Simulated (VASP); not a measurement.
# SnS2 (Berndtite-2T) (P-3m1) in VASP: further runs

The runs below take SnS2 (Berndtite-2T) through single point, with PBE.

Program: VASP 6.6.1. These are calculated values, not measurements. Logs are shortened: lines on timing, memory, paths and dates and some standing lists are left out, and cuts for length are marked.

## (1) The structure

It takes space group P-3m1 (No. 164, trigonal). The conventional cell has a = 3.639 Å, b = 3.639 Å, c = 5.868 Å, α = 90.00°, β = 90.00°, γ = 120.00°. Sn (site symmetry -3m) is surrounded by 6 S at 2.56 Å. S (site symmetry 3m) is surrounded by 3 Sn at 2.56 Å.

## (2) Single point, PBE

File INCAR:

```
ALGO = Normal
EDIFF = 1E-6
ENCUT = 500
GGA = PE
ISIF = 2
ISMEAR = 0
LASPH = T
LCHARG = F
LREAL = F
LWAVE = F
NELM = 60
PREC = Accurate
SIGMA = 0.02
```

File KPOINTS:

```
k-points
0
Gamma
  4 4 2
```

File POSCAR:

```
SnS2
1.0
    3.6390000000      0.0000000000      0.0000000000
   -1.8195000000      3.1514664444      0.0000000000
    0.0000000000      0.0000000000      5.8680000000
Sn S
1 2
Direct
    0.0000000000      0.0000000000      0.0000000000
    0.6666666667      0.3333333333      0.7500000000
    0.3333333333      0.6666666667      0.2500000000
```

Potentials or basis: VASP PAW PBE potentials, release 64 (Sn_d_GW, S_GW).

Command:

```
> cat potpaw_PBE.64/Sn_d_GW/POTCAR potpaw_PBE.64/S_GW/POTCAR > POTCAR
> mpirun -np 1 vasp_std > vasp.out
```

OUTCAR:

```text
EDIFF = 1E-6
   ENCUT = 500
   GGA = PE
   ISIF = 2
   ISMEAR = 0
   LASPH = T
   LREAL = F
   NELM = 60
   PREC = Accurate

 ion  position               nearest neighbor table
   1  0.000  0.000  0.000-   2 2.56   3 2.56   2 2.56   3 2.56   2 2.56   3 2.56
   2  0.667  0.333  0.750-   1 2.56   1 2.56   1 2.56
   3  0.333  0.667  0.250-   1 2.56   1 2.56   1 2.56

  LATTYP: Found a hexagonal cell.
 ALAT       =     3.6390000000
 C/A-ratio  =     1.6125309151

  Lattice vectors:

 A1 = (   3.6390000000,   0.0000000000,   0.0000000000)
 A2 = (  -1.8195000000,   3.1514664444,   0.0000000000)
 A3 = (   0.0000000000,   0.0000000000,   5.8680000000)

Analysis of symmetry for initial positions (statically):
=====================================================================
 Subroutine PRICEL returns:
 Original cell was already a primitive cell.

 Routine SETGRP: Setting up the symmetry group for a
 hexagonal supercell.

 Subroutine GETGRP returns: Found 12 space group operations
 (whereof 12 operations were pure point group operations)
 out of a pool of 24 trial point group operations.

The static configuration has the point symmetry D_3d.

Analysis of symmetry for dynamics (positions and initial velocities):
=====================================================================
 Subroutine PRICEL returns:
 Original cell was already a primitive cell.

 Routine SETGRP: Setting up the symmetry group for a
 hexagonal supercell.

 Subroutine GETGRP returns: Found 12 space group operations
 (whereof 12 operations were pure point group operations)
 out of a pool of 24 trial point group operations.

The dynamic configuration has the point symmetry D_3d.

 Subroutine INISYM returns: Found 12 space group operations
 (whereof 12 operations are pure point group operations),
 and found     1 'primitive' translations

----------------------------------------------------------------------------------------

                                     Primitive cell

  volume of cell :      67.2953

  direct lattice vectors                    reciprocal lattice vectors
     3.639000000  0.000000000  0.000000000     0.274800769  0.158656298  0.000000000
    -1.819500000  3.151466444  0.000000000     0.000000000  0.317312596  0.000000000
     0.000000000  0.000000000  5.868000000     0.000000000  0.000000000  0.170415815

  length of vectors
     3.639000000  3.639000000  5.868000000     0.317312596  0.317312596  0.170415815

  position of ions in fractional coordinates (direct lattice)
     0.000000000  0.000000000  0.000000000
     0.666666667  0.333333333  0.750000000
     0.333333333  0.666666667  0.250000000

  ion indices of the primitive-cell ions
   primitive index   ion index
                 1           1
                 2           2
                 3           3

----------------------------------------------------------------------------------------

 KPOINTS: k-points

Automatic generation of k-mesh.
 Grid dimensions read from file:
 generate k-points for:    4    4    2

 Generating k-lattice:

  Cartesian coordinates                     Fractional coordinates (reciprocal lattice)
     0.068700192  0.039664075  0.000000000     0.250000000  0.000000000  0.000000000
     0.000000000  0.079328149  0.000000000     0.000000000  0.250000000  0.000000000
     0.000000000  0.000000000  0.085207907     0.000000000  0.000000000  0.500000000

  Length of vectors
     0.079328149  0.079328149  0.085207907

  Shift w.r.t. Gamma in fractional coordinates (k-lattice)
     0.000000000  0.000000000  0.000000000

 Subroutine IBZKPT returns following result:
 ===========================================

 Found      8 irreducible k-points:

 Following reciprocal coordinates:
            Coordinates               Weight
  0.000000  0.000000  0.000000      1.000000
  0.250000  0.000000  0.000000      6.000000
  0.500000  0.000000  0.000000      3.000000
  0.250000  0.250000  0.000000      6.000000
  0.000000  0.000000  0.500000      1.000000
  0.250000  0.000000  0.500000      6.000000
  0.500000  0.000000  0.500000      3.000000
  0.250000  0.250000  0.500000      6.000000
   k-points           NKPTS =      8   k-points in BZ     NKDIM =      8   number of bands    NBANDS=     17
   number of dos      NEDOS =    301   number of ions     NIONS =      3
   total plane-waves  NPLWV =  37632
   dimension x,y,z NGX =    28 NGY =   28 NGZ =   48
   dimension x,y,z NGXF=    56 NGYF=   56 NGZF=   96
   ions per type =               1   2
   NGX,Y,Z   is equivalent  to a cutoff of  12.79, 12.79, 13.60 a.u.
   NGXF,Y,Z  is equivalent  to a cutoff of  25.58, 25.58, 27.20 a.u.
 SYSTEM =  unknown system
   PREC   = accura    normal or accurate (medium, high low for compatibility)
   ISTART =      0    job   : 0-new  1-cont  2-samecut
   ICHARG =      2    charge: 1-file 2-atom 10-const
   ISPIN  =      1    spin polarized calculation?
   LNONCOLLINEAR =      F non collinear calculations
   LSORBIT =      F    spin-orbit coupling
   LASPH  =      T    aspherical Exc in radial PAW
   ENCUT  =  500.0 eV  36.75 Ry    6.06 a.u.   6.63  6.63 10.70*2*pi/ulx,y,z
   NELM   =     60;   NELMIN=  2; NELMDL= -5     # of ELM steps
   EDIFF  = 0.1E-05   stopping-criterion for ELM
   LREAL  =      F    real-space projection
   EDIFFG = 0.1E-04   stopping-criterion for IOM
   NSW    =      0    number of steps for IOM
   IBRION =     -1    ionic relax: 0-MD 1-quasi-New 2-CG
   NFREE  =      0    steps in history (QN), initial steepest desc. (CG)
   ISIF   =      2    stress and relaxation
   ISYM   =      2    0-nonsym 1-usesym 2-fastsym
   POTIM  = 0.5000    time-step for ionic-motion
   TEBEG  =    0.0;   TEEND  =   0.0 temperature during run
   PSTRESS=    0.0 pullay stress
   NELECT =      26.0000    total number of electrons
   NUPDOWN=      -1.0000    fix difference up-down
   EMIN   =  10.00;   EMAX   =-10.00  energy-range for DOS
   EFERMI =   0.00;   METHOD = LEGACY
   ISMEAR =     0;   SIGMA  =   0.02  broadening in eV -4-tet -1-fermi 0-gaus
   EFERMI_NEDOS =   21; number of points for ismear=-14 and -15
   IALGO  =     38    algorithm
   IMIX   =      4    mixing-type and parameters
     AMIX     =   0.40;   BMIX     =  1.00
     AMIX_MAG =   1.60;   BMIX_MAG =  1.00
  volume/ion in A,a.u.               =      22.43       151.38
  Fermi-wavevector in a.u.,A,eV,Ry     =   1.192352  2.253218 19.343434  1.421702
  Thomas-Fermi vector in A             =   2.328392
   LORBIT       =      0    0 simple, 1 ext, 2 COOP (PROOUT), +10 PAW based schemes
   GGA     = PE    functional components
   LHFCALC =     F    Hartree Fock is set to
   AEXX    =    0.0000 exact exchange contribution
   IVDW    =     0    specifies the selected vdW correction
   LEPSILON=     F    determine dielectric tensor
   LRPA    =     F    only Hartree local field effects (RPA)
 non-spin polarized calculation
 Gauss-broadening in eV      SIGMA  =   0.02
  energy-cutoff  :      500.00
  volume of cell :       67.30
 maximum number of plane-waves:      1737
 NGX is ok and might be reduce to    28
   NGX = 13   NGY = 13   NGZ = 21

 number of electron      26.0000006 magnetization

 Free energy of the ion-electron system (eV)
  ---------------------------------------------------
  ext. energy  EPLUGINS =         0.00000000
  ---------------------------------------------------
  free energy    TOTEN  =       -13.06359324 eV

  energy without entropy =      -13.06359324  energy(sigma->0) =      -13.06359324

 E-fermi :   4.0398     XC(G=0):  -9.7037

 val. band max:        3.8814874538   @ k =   0.0000   0.0000   0.0000
 cond. band min:       5.3784840860   @ k =   0.5000   0.0000   0.5000
 fundamental gap:      1.4969966322
 Fermi energy:         4.0397809958

 k-point     1 :       0.0000    0.0000    0.0000
  band No.  band energies     occupation
      1     -17.1161      2.00000
      2     -17.1161      2.00000
      3     -17.0763      2.00000
      4     -17.0464      2.00000
      5     -17.0464      2.00000
      6     -10.0040      2.00000
[... 9 lines left out ...]
     16       9.3053      0.00000
     17       9.3062      0.00000

 k-point     2 :       0.2500    0.0000    0.0000
  band No.  band energies     occupation
      1     -17.1549      2.00000
      2     -17.0901      2.00000
      3     -17.0699      2.00000
      4     -17.0453      2.00000
      5     -17.0377      2.00000
      6      -9.3185      2.00000
[... 9 lines left out ...]
     16      10.0727      0.00000
     17      10.2805      0.00000

 k-point     3 :       0.5000    0.0000    0.0000
  band No.  band energies     occupation
      1     -17.1988      2.00000
      2     -17.0862      2.00000
      3     -17.0834      2.00000
      4     -17.0160      2.00000
      5     -17.0092      2.00000
      6      -8.0575      2.00000
[... 9 lines left out ...]
     16       9.7973      0.00000
     17       9.9947      0.00000

 k-point     4 :       0.2500    0.2500    0.0000
  band No.  band energies     occupation
      1     -17.1647      2.00000
      2     -17.1102      2.00000
      3     -17.0631      2.00000
      4     -17.0432      2.00000
      5     -17.0139      2.00000
      6      -8.1829      2.00000
[... 9 lines left out ...]
     16      10.5636      0.00000
     17      11.0101      0.00000

 k-point     5 :       0.0000    0.0000    0.5000
  band No.  band energies     occupation
      1     -17.1161      2.00000
      2     -17.1161      2.00000
      3     -17.0761      2.00000
      4     -17.0465      2.00000
      5     -17.0465      2.00000
      6      -9.8303      2.00000
[... 9 lines left out ...]
     16       9.0432      0.00000
     17       9.0432      0.00000

 k-point     6 :       0.2500    0.0000    0.5000
  band No.  band energies     occupation
      1     -17.1551      2.00000
      2     -17.0901      2.00000
      3     -17.0699      2.00000
      4     -17.0451      2.00000
      5     -17.0377      2.00000
      6      -9.1541      2.00000
[... 9 lines left out ...]
     16      10.1584      0.00000
     17      10.4324      0.00000

 k-point     7 :       0.5000    0.0000    0.5000
  band No.  band energies     occupation
      1     -17.1991      2.00000
      2     -17.0864      2.00000
      3     -17.0835      2.00000
      4     -17.0158      2.00000
      5     -17.0092      2.00000
      6      -7.9548      2.00000
[... 9 lines left out ...]
     16       9.4045      0.00000
     17      10.2311      0.00000

 k-point     8 :       0.2500    0.2500    0.5000
  band No.  band energies     occupation
      1     -17.1650      2.00000
      2     -17.1103      2.00000
      3     -17.0632      2.00000
      4     -17.0431      2.00000
      5     -17.0138      2.00000
      6      -8.0648      2.00000
[... 9 lines left out ...]
     16       9.8114      0.00000
     17      11.1273      0.00000

------------------------ aborting loop because EDIFF is reached ----------------------------------------

  FORCE on cell =-STRESS in cart. coord.  units (eV):
  Direction    XX          YY          ZZ          XY          YZ          ZX
  --------------------------------------------------------------------------------------
  -------------------------------------------------------------------------------------
  Total        2.0971332      2.0971332      1.4543902      0.0000000      0.0000000      0.0000000
  in kB       49.9288717     49.9288717     34.6263461      0.0000000      0.0000000      0.0000000
  external PRESSURE =      44.8280298 kB  Pullay stress =       0.0000000 kB

 VOLUME and BASIS-vectors are now :
 -----------------------------------------------------------------------------
  energy-cutoff  :      500.00
  volume of cell :       67.30
      direct lattice vectors                 reciprocal lattice vectors
     3.639000000  0.000000000  0.000000000     0.274800769  0.158656298  0.000000000
    -1.819500000  3.151466444  0.000000000     0.000000000  0.317312596  0.000000000
     0.000000000  0.000000000  5.868000000     0.000000000  0.000000000  0.170415815

 POSITION                                       TOTAL-FORCE (eV/Angst)
 -----------------------------------------------------------------------------------
      0.00000      0.00000      0.00000        -0.000000      0.000000     -0.000000
      1.81950      1.05049      4.40100         0.000000      0.000000     -0.216874
     -0.00000      2.10098      1.46700        -0.000000      0.000000      0.216874
 -----------------------------------------------------------------------------------
    total drift:                               -0.000000     -0.000000     -0.000000

  FREE ENERGIE OF THE ION-ELECTRON SYSTEM (eV)
  ---------------------------------------------------
  free  energy   TOTEN  =       -13.0635932433 eV

  energy  without entropy=      -13.0635932433  energy(sigma->0) =      -13.06359324
```

Wall time 23 s (1 thread of Intel Xeon Platinum 8259CL at 2.50GHz (Skylake/Cascade Lake), shared host); peak memory 0.19 GiB.

What came out:

```
Free energy            : -13.0636 eV
Pressure               : 4.5 GPa
Largest force          : 0.217 eV/Å
Band gap on the k mesh : 1.50 eV, indirect (least direct gap 1.96 eV)
```

Forces in eV/Å, atoms in the order of the input:
```
Sn   0.000  0.000  0.000
S    0.000  0.000 -0.217
S    0.000  0.000  0.217
```

Stress tensor (GPa, compression positive):
```
4.99 0.00 0.00
0.00 4.99 0.00
0.00 0.00 3.46
```

Levels at points of the mesh, in eV from the valence-band top:
| k point | band 11 | band 12 | band 13 | band 14 | band 15 | band 16 |
| --- | --- | --- | --- | --- | --- | --- |
| (0.00, 0.00, 0.00) | -0.38 | -0.38 | 0.00 | 1.96 | 3.64 | 5.42 |
| (0.50, 0.00, 0.00) | -2.58 | -1.05 | -0.30 | 1.71 | 4.47 | 5.92 |
| (0.00, 0.00, 0.50) | -0.75 | -0.24 | -0.24 | 3.12 | 3.72 | 5.16 |
| (0.50, 0.00, 0.50) | -1.83 | -0.75 | -0.66 | 1.50 | 4.68 | 5.52 |

Caveat: the k mesh is coarse (spacing up to 0.54 Å⁻¹), so the values aren't converged; spin-orbit coupling is left out, which moves the levels of the heavy elements; this functional lacks dispersion, which binds the layers, so the pressure and a relaxed spacing across them are unreliable.

## (3) Single point, PBE

File INCAR:

```
SYSTEM = SnS2
ALGO = Normal
EDIFF = 1E-6
ENCUT = 500
GGA = PE
ISIF = 2
ISMEAR = 0
LASPH = .True.
LCHARG = .False.
LREAL = .False.
LWAVE = .False.
NBANDS = 20
NELM = 100
PREC = Accurate
SIGMA = 0.02
```

File KPOINTS:

```
k-points
0
Gamma
  4 4 2
  0 0 0
```

POSCAR is that of step 2.

Potentials or basis: VASP PAW PBE potentials, release 64 (Sn_d_GW, S_GW).

Command:

```
> cat potpaw_PBE.64/Sn_d_GW/POTCAR potpaw_PBE.64/S_GW/POTCAR > POTCAR
> mpirun -np 1 vasp_std > vasp.out
```

It took 10 s on 1 thread of Intel Xeon 6975P-C (Granite Rapids), shared host; peak memory 0.19 GiB.

It converged, with:

```yaml
Free_energy: -13.0636 eV
Pressure: 4.5 GPa
Largest_force: 0.217 eV/Å
Band_gap_on_the_k_mesh: 1.50 eV, indirect (least direct gap 1.96 eV)
```

Forces on the atoms (eV/Å):
```
Sn   0.000  0.000  0.000
S    0.000  0.000 -0.217
S    0.000  0.000  0.217
```

Stress tensor (GPa, compression positive):
```
4.99 0.00 0.00
0.00 4.99 0.00
0.00 0.00 3.46
```

Levels at points of the mesh, in eV from the valence-band top:
```tsv
k point	band 9	band 10	band 11	band 12	band 13	band 14	band 15	band 16	band 17	band 18
(0.00, 0.00, 0.00)	-0.66	-0.66	-0.38	-0.38	0.00	1.96	3.64	5.42	5.42	8.89
(0.50, 0.00, 0.00)	-4.42	-2.77	-2.58	-1.05	-0.30	1.71	4.47	5.92	6.11	7.61
(0.00, 0.00, 0.50)	-1.96	-0.75	-0.75	-0.24	-0.24	3.12	3.72	5.16	5.16	8.75
(0.50, 0.00, 0.50)	-4.87	-2.42	-1.83	-0.75	-0.66	1.50	4.68	5.52	6.35	6.94
```

Caveat: the k mesh is coarse (spacing up to 0.54 Å⁻¹), so the values aren't converged; spin-orbit coupling is left out, which moves the levels of the heavy elements; this functional lacks dispersion, which binds the layers, so the pressure and a relaxed spacing across them are unreliable.

## (4) Single point, PBE

File INCAR:

```
SYSTEM = SnS2
PREC = Accurate
ENCUT = 520
EDIFF = 1E-6
ISMEAR = 0
SIGMA = 0.012
LREAL = .False.
LASPH = .True.
NELM = 100
ALGO = Normal
ISIF = 2
LWAVE = .False.
LCHARG = .False.
GGA = PE
NBANDS = 20
```

File KPOINTS:

```
Automatic mesh
0
Gamma
  8 8 5
  0 0 0
```

POSCAR is that of step 3.

Potentials or basis: VASP PAW PBE potentials, release 64 (Sn_d, S).

Command:

```
> cat potpaw_PBE.64/Sn_d/POTCAR potpaw_PBE.64/S/POTCAR > POTCAR
> mpirun -np 1 vasp_std > vasp.out
```

Wall time 30 s (1 thread of Intel Xeon 6975P-C (Granite Rapids), shared host); peak memory 0.2 GiB.

The run converged. Its results:

```
Free energy            : -13.1387 eV
Pressure               : 4.2 GPa
Largest force          : 0.240 eV/Å
Band gap on the k mesh : 1.48 eV, indirect (least direct gap 1.95 eV)
```

Forces in eV/Å, atoms in the order of the input:
```
Sn   0.000  0.000  0.000
S    0.000  0.000 -0.240
S    0.000  0.000  0.240
```

Stress tensor (GPa, compression positive):
```
4.30 0.00 0.00
0.00 4.30 0.00
0.00 0.00 3.96
```

Levels at points of the mesh, in eV from the valence-band top:
```csv
k point,band 9,band 10,band 11,band 12,band 13,band 14,band 15,band 16,band 17,band 18
"(0.00, 0.00, 0.00)",-0.64,-0.64,-0.36,-0.36,0.00,2.01,3.67,5.46,5.46,8.96
"(0.50, 0.00, 0.00)",-4.40,-2.76,-2.56,-1.04,-0.29,1.74,4.50,5.95,6.15,7.65
```

Caveat: spin-orbit coupling is left out, which moves the levels of the heavy elements; an odd mesh through Γ misses points on the zone boundary, where band edges often lie; this functional lacks dispersion, which binds the layers, so the pressure and a relaxed spacing across them are unreliable.

[end of part 1 of 2]
